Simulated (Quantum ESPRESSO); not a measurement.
Input of a Quantum ESPRESSO 7.5 run:

Contents of pw.in:

```
&CONTROL
  calculation = 'scf'
  prefix = 'pwscf'
  outdir = './tmp'
  pseudo_dir = './pseudo'
  tprnfor = .true.
  tstress = .true.
  disk_io = 'low'
/
&SYSTEM
  ibrav = 0
  nat = 3
  ntyp = 2
  ecutwfc = 55
  ecutrho = 440
  nbnd = 16
  occupations = 'smearing'
  smearing = 'fd'
  degauss = 0.00367493
/
&ELECTRONS
  conv_thr = 6d-10
  electron_maxstep = 120
  mixing_beta = 0.5
/
ATOMIC_SPECIES
Y     88.9058 Y_pbe_v1.uspp.F.UPF
C     12.0110 C.pbe-n-kjpaw_psl.1.0.0.UPF
CELL_PARAMETERS angstrom
  -1.8385500000    1.8385500000    3.0941000000
   1.8385500000   -1.8385500000    3.0941000000
   1.8385500000    1.8385500000   -3.0941000000
ATOMIC_POSITIONS crystal
Y      0.0000000000    0.0000000000    0.0000000000
C      0.6049000000    0.6049000000    0.0000000000
C      0.3951000000    0.3951000000    0.0000000000
K_POINTS automatic
10 10 10 0 0 0
```

The input pp_density.in:

```
&INPUTPP
  prefix = 'pwscf'
  outdir = './tmp'
  filplot = 'density.dat'
  plot_num = 0
/
&PLOT
  nfile = 1
  filepp(1) = 'density.dat'
  iflag = 3
  output_format = 6
  fileout = 'density.cube'
/
```

The input pp_potential.in:

```
&INPUTPP
  prefix = 'pwscf'
  outdir = './tmp'
  filplot = 'potential.dat'
  plot_num = 11
/
&PLOT
  nfile = 1
  filepp(1) = 'potential.dat'
  iflag = 3
  output_format = 6
  fileout = 'potential.cube'
/
```

Potentials or basis: SSSP 1.3 efficiency PBE.

Run with:

```sh
$ OMP_NUM_THREADS=1 pw.x -in pw.in > pw.out
$ OMP_NUM_THREADS=1 pp.x -in pp_density.in > pp_density.out
$ OMP_NUM_THREADS=1 pp.x -in pp_potential.in > pp_potential.out
```

(1) Estimate the pressure.

(2) Estimate the band gap on the k mesh.

(3) What does it give for the largest force?

## Answers

(1) 0.3 GPa.

(2) none (metal or under the smearing width).

(3) 0.135 eV/Å.

Run time: the PBE single point behind this (3 atoms in its input) took 69 s (wall time) on one thread of Arm Neoverse V1. The host was shared with other jobs, which can slow a run.
